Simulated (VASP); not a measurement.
## HgS: dielectric tensor with LDA

The system is HgS.

```
CELL_PARAMETERS angstrom
4.03848 0.00000 0.00000
-2.01924 3.49743 0.00000
0.00000 0.00000 9.29974
ATOMIC_POSITIONS crystal
Hg 0.68033 0.00000 0.66667
Hg 0.00000 0.68033 0.33333
Hg 0.31967 0.31967 0.00000
S 0.52227 0.00000 0.16667
S 0.00000 0.52227 0.83333
S 0.47773 0.47773 0.50000
```

Measurements of this composition are mostly on another form, of space group No. 152.

```yaml
Program: VASP 6.6.1
Task: dielectric tensor
Functional: LDA
Potentials_or_basis: VASP PAW LDA potentials, release 64 (Hg, S)
Cutoff: 600 eV
k_mesh: 12 × 12 × 4
Occupations: gaussian, width 0.03 eV
Spin: no spin polarisation
Monkhorst-Pack_mesh: no
Further_INCAR_settings: ALGO = Fast; EDIFF = 1e-08
```

- Band gap on the k mesh: 0.89 eV, indirect (least direct gap 0.94 eV)
- Electronic dielectric tensor (diagonal): 10.31, 10.31, 12.37
- Born charges (mean of the diagonal): Hg +2.32; S -2.32 e

Levels at points of the mesh, in eV from the valence-band top:
```csv
k point,band 24,band 25,band 26,band 27,band 28,band 29,band 30,band 31
"(0.00, 0.00, 0.00)",-1.29,-0.45,-0.05,-0.05,0.89,3.02,3.02,4.93
"(0.50, 0.00, 0.00)",-2.34,-1.33,-0.89,-0.78,1.27,2.56,2.79,3.36
"(0.00, 0.00, 0.50)",-1.42,-0.08,-0.03,-0.03,1.91,1.91,2.74,4.68
"(0.50, 0.00, 0.50)",-2.00,-1.93,-0.85,-0.79,1.57,2.17,2.99,4.03
```

Electronic dielectric tensor:
```
10.31  0.00  0.00
 0.00 10.31  0.00
 0.00  0.00 12.37
```

Born effective charge tensors (e):
atom 1, Hg
```
 1.87  0.00  0.00
 0.00  2.59 -0.22
 0.00  0.26  2.50
```
atom 2, Hg
```
 2.41  0.31  0.19
 0.31  2.05  0.11
-0.22 -0.13  2.50
```
atom 3, Hg
```
 2.41 -0.31 -0.19
-0.31  2.05  0.11
 0.22 -0.13  2.50
```
atom 4, S
```
-1.70  0.00  0.00
 0.00 -2.76 -0.29
 0.00 -0.46 -2.50
```
atom 5, S
```
-2.50 -0.46  0.25
-0.46 -1.97  0.14
 0.40  0.23 -2.50
```
atom 6, S
```
-2.50  0.46 -0.25
 0.46 -1.97  0.14
-0.40  0.23 -2.50
```

It took 40 min on 2 MPI ranks on Intel(R) Xeon(R) Platinum 8259CL CPU @ 2.50GHz (Skylake/Cascade Lake) (shared host), peak memory 2.6 GiB a rank.

Caveat: spin-orbit coupling is left out, which moves the levels of the heavy elements. A k mesh can miss the band edges.
